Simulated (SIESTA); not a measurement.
NdTe, 2 atoms in the cell. It takes space group Fm-3m (No. 225, cubic). Conventional cell: a = 6.262 Å, b = 6.262 Å, c = 6.262 Å, α = 90.00°, β = 90.00°, γ = 90.00°. Nd (site symmetry m-3m) is surrounded by 6 Te at 3.13 Å. Around Te (site symmetry m-3m) lie 6 Nd at 3.13 Å. 

- Program: SIESTA 5.4.2
- Task: single point
- Functional: PBE
- Potentials or basis: PseudoDojo 0.4 standard with PseudoDojo 3+ lanthanides (4f in the core) (PBE files)
- Basis: DZP (energy shift 0.003 Ry; two zetas on semicore shells)
- Grid cutoff: 800 Ry
- Energy shift: 0.003 Ry
- k mesh: 7 × 7 × 7
- Occupations: fermi-dirac, width 0.05 eV
- Spin: non-collinear spin, random start
- Starting moments: [[1.441, 0.988, 1.732], [-0.0, 0.0, -0.0]] μB

Potentials or basis: PseudoDojo 0.4 standard with PseudoDojo 3+ lanthanides (4f in the core) (PBE files), DZP (energy shift 0.003 Ry; two zetas on semicore shells).

Command:

```console
$ python run.py
```

Hardware: 1 thread of Arm Neoverse V1, with other jobs on the host.

How long does it take, and how much memory?

Run time: 4 min on 1 thread of Arm Neoverse V1, on a shared host, peak memory 0.42 GiB. Counts: scf iterations 12, k points 343, bands 92.
